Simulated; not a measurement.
# Structure relaxation of AuCl

All numbers below come from DFT PBE, scalar-relativistic, plane waves, PAW.

The start is a database structure of AuCl, space group I4_1/amd (No. 141).

The final relaxation ran on this input, with the default PAW datasets:

```yaml
crystal:
  lattice:
    - [-3.6028136891, 3.6028136891, 4.3996652294]
    - [3.6028136891, -3.6028136891, 4.3996652294]
    - [3.6028136891, 3.6028136891, -4.3996652294]
  atoms:
    - { symbol: Au, position: [0.875, 0.625, 0.75] }
    - { symbol: Au, position: [0.875, 0.125, 0.75] }
    - { symbol: Au, position: [0.375, 0.125, 0.25] }
    - { symbol: Au, position: [0.875, 0.125, 0.25] }
    - { symbol: Cl, position: [0.7093564129, 0.7093564129, 0.0] }
    - { symbol: Cl, position: [0.2906435871, 0.2906435871, 0.0] }
    - { symbol: Cl, position: [0.4593564129, 0.9593564129, 0.5] }
    - { symbol: Cl, position: [0.0406435871, 0.5406435871, 0.5] }
basis:
  ecutwfc: 420
kpoints:
  mp_grid: { grid: [6, 6, 6] }
hamiltonian:
  xc: pbe
scf:
  occupations: { method: gaussian, width: 0.02 }
output:
  forces: true
  stress: true
  eigenvalues: true
relax:
  adjacent_minimum: "off"
  f_tol: 0.01
  max_steps: 80
  cell: { stress_tol: 0.05 }
```

Launched as:

```bash
dft run input.yaml --threads 1 --pin off --max-ram 2560MiB --backend cpu --events-out ev --progress --plain --runs-dir out
```

Time: 56 s on 1 thread of Arm Neoverse V1, on a shared host, peak memory 0.62 GiB.

End of the output:

```
SCF converged after 5 iterations
Free energy (F): -56917.098687 eV
Harris-Foulkes:  -56917.098687 eV  (|F-HF|=4.37e-11)
Internal energy: -56917.098687 eV  (E = F + TS)
E sigma→0 (E₀):  -56917.098687 eV
Fermi energy:    6.581056 eV
--- Per-component energies (eV) ---
  E_band       = -1903.814382
  E_kinetic    = 3060.483568
  E_local      = -14663.415615  (includes V_loc(G=0)·N_el)
  E_nonlocal   = 414.683787
  E_hartree    = 6150.847767
  E_xc         = -1332.926471
  E_vxc        = -1578.224946  (∫ρ·V_xc dr)
  E_paw        = -41466.971025  (= ΣΔE_a)
  E_vpaw       = -1439.042619  (= ΣTr[D̂ρ^β])
  E_aug_tail   = 0.005907  (compensation charges beyond the density's cutoff)
  E_ewald      = -9079.806606
  E_smearing   =  0.000000  (= −TS)
  E_closure    = 0.000000  (closes the sum)
  Σ components = -56917.098687   (vs F -56917.098687, Δ=0.00e0)
--- Forces (eV/Å), atoms counted from 1 ---
  atom   1  Au     0.00000000     0.00000000     0.00000000
  atom   2  Au     0.00000000     0.00000000     0.00000000
  atom   3  Au     0.00000000     0.00000000     0.00000000
  atom   4  Au     0.00000000     0.00000000     0.00000000
  atom   5  Cl     0.00000000     0.00000000    -0.00390701
  atom   6  Cl     0.00000000     0.00000000     0.00390701
  atom   7  Cl     0.00000000     0.00000000    -0.00390701
  atom   8  Cl     0.00000000     0.00000000     0.00390701
  max |Σ_I F_I| component: 9.54e-18 eV/Å
--- Stress (GPa, compression-positive) ---
       -0.002486       0.000000       0.000000
        0.000000      -0.002486       0.000000
        0.000000       0.000000      -0.005888
  P = ⅓ Tr σ = -0.0036 GPa (-0.036 kbar)
--- Relaxed structure (1 steps of the walk, 1 accepted, 1 SCFs on fresh bases) ---
  F+E_penalty+E_count = -56917.09868745 eV   max|allowed force component| = 3.907e-3 eV/Å   (the final SCF, on the basis selected at the relaxed cell)
  cell:  # Å, volume = 228.4353 Å³
    - [-3.602814, 3.602814, 4.399665]
    - [3.602814, -3.602814, 4.399665]
    - [3.602814, 3.602814, -4.399665]
  atoms:
    - { symbol: Au, position: [0.875, 0.625, 0.75] }
    - { symbol: Au, position: [0.875, 0.125000, 0.75] }
    - { symbol: Au, position: [0.375, 0.125000, 0.250000] }
    - { symbol: Au, position: [0.875, 0.125, 0.25] }
    - { symbol: Cl, position: [0.709356, 0.709356, 0.0] }
    - { symbol: Cl, position: [0.290644, 0.290644, 0.0] }
    - { symbol: Cl, position: [0.459356, 0.959356, 0.5] }
    - { symbol: Cl, position: [0.040644, 0.540644, 0.500000] }
```

Total energies depend on the potentials used, so only differences within one code and one set of settings carry meaning.

The result has space group I4_1/amd (No. 141). Au is coordinated by 2 Cl at 2.32 Å; Cl is coordinated by 2 Au at 2.32 Å.

Against the elements it lies at -0.252 eV/atom. Energies over the elements count from the elements' standard structures at the same level (Cl₂ as a molecule), with no empirical corrections.

Spin–orbit coupling is left out.

A structure relaxed within its symmetry needn't be a true minimum.